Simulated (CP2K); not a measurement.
Crystal: TlBr.

```
Tl Br
1.0
     3.98000    0.00000    0.00000
     0.00000    3.98000    0.00000
     0.00000    0.00000    3.98000
Tl Br
1 1
Direct
  0.00000 0.00000 0.00000
  0.50000 0.50000 0.50000
```

Base run:

```yaml
Program: CP2K 2026.2
Functional: PBEsol
Potentials_or_basis: POTENTIAL_UZH Tl GTH-PBE-q13, Br GTH-PBE-q7; TZVP-MOLOPT-PBE-GTH basis
Density_cutoff: 9184 eV
k_mesh: 7 × 7 × 7
Occupations: fermi-dirac, width 0.05 eV
Spin: no spin polarisation
```

Its results: pressure -0.9 GPa.

Task: The run is repeated on the same cell with these changes: functional from PBEsol to vdW-DF2. What comes out?

Result: Pressure 3.6 GPa.

Caveats: the potentials were made for another functional, which shifts forces and pressure; the basis of atomic orbitals isn't converged, which shifts pressures, moduli and gaps.

Wall times with 2 atoms in the input: PBEsol band structure, 20 s; vdW-DF2 band structure, 25 s. They ran on one thread of Arm Neoverse V2. This isn't a like-for-like benchmark. The hosts were shared with other jobs, which can slow a run.
